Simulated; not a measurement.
A 12-atom cell of Ca₂Si (Pnma) from a materials database, relaxed with r2SCAN. Space group Pnma (No. 62), orthorhombic; conventional cell a = 7.616 Å, b = 4.814 Å, c = 9.012 Å, 27.54 Å³ an atom. Ca is surrounded by 4 Si at 2.98–3.06 Å; Ca is surrounded by 5 Si at 3.10–3.56 Å; Si is surrounded by 9 Ca at 2.98–3.56 Å.

```cif
data_structure
_symmetry_space_group_name_H-M 'P 1'
_symmetry_Int_Tables_number 1
_cell_length_a 7.6158
_cell_length_b 4.8144
_cell_length_c 9.0121
_cell_angle_alpha 90.000
_cell_angle_beta 90.000
_cell_angle_gamma 90.000
_cell_volume 330.44
loop_
_atom_site_label
_atom_site_type_symbol
_atom_site_fract_x
_atom_site_fract_y
_atom_site_fract_z
_atom_site_occupancy
Ca1 Ca 0.34622 0.75000 0.07489 1
Ca2 Ca 0.65378 0.25000 0.92511 1
Ca3 Ca 0.84622 0.75000 0.42511 1
Ca4 Ca 0.15378 0.25000 0.57489 1
Ca5 Ca 0.01924 0.25000 0.17755 1
Ca6 Ca 0.98076 0.75000 0.82245 1
Ca7 Ca 0.51924 0.25000 0.32245 1
Ca8 Ca 0.48076 0.75000 0.67755 1
Si1 Si 0.75324 0.25000 0.60430 1
Si2 Si 0.24676 0.75000 0.39570 1
Si3 Si 0.25324 0.25000 0.89570 1
Si4 Si 0.74676 0.75000 0.10430 1
```

3 runs of a plane-wave code on this cell differ in the functional (and in the settings that go with it). Levels are in eV from each run's valence top; v1 is the last filled band, c1 the first empty one.

Run A, mean stress 0.0 GPa (compression positive):

| point | v2 | v1 | c1 | c2 |
| --- | --- | --- | --- | --- |
| Γ | -0.39 | 0.00 | 0.53 | 1.34 |
| X | -0.47 | -0.47 | 1.22 | 1.22 |
| S | -0.58 | -0.58 | 1.49 | 1.49 |
| Y | -0.64 | -0.64 | 0.94 | 0.94 |

Run B, mean stress +0.3 GPa (compression positive):

| point | v2 | v1 | c1 | c2 |
| --- | --- | --- | --- | --- |
| Γ | -0.55 | 0.00 | 0.71 | 1.53 |
| X | -0.58 | -0.58 | 1.47 | 1.47 |
| S | -0.66 | -0.66 | 1.73 | 1.73 |
| Y | -0.76 | -0.76 | 1.10 | 1.10 |

Run C, mean stress +0.1 GPa (compression positive):

| point | v2 | v1 | c1 | c2 |
| --- | --- | --- | --- | --- |
| Γ | -0.34 | 0.00 | 0.30 | 1.09 |
| X | -0.43 | -0.43 | 0.97 | 0.97 |
| S | -0.55 | -0.55 | 1.23 | 1.23 |
| Y | -0.60 | -0.60 | 0.69 | 0.69 |

Problem. Match the runs to PBE, r2SCAN, HSE06.

Solution. A is r2SCAN, B is HSE06, C is PBE. In order of the gap: PBE 0.30, r2SCAN 0.53, HSE06 0.71 eV.

Spin-unpolarised throughout; all numbers are computed.

The program warns that its thresholds are loose for a hybrid's stress.

The meshes of the hybrids are coarse, so their gaps aren't converged to the digits shown.

Wall times with 12 atoms in the input: r2SCAN single point, 7.5 s; PBE band structure, 7.9 s; r2SCAN relaxation, 14 s; PBE relaxation, 14 s; HSE06 single point, 96 s. They ran on one NVIDIA H100 GPU, with 2 threads of AMD EPYC 7R13 (Zen 3). This isn't a like-for-like benchmark. The hosts were shared, and the program was a development build.
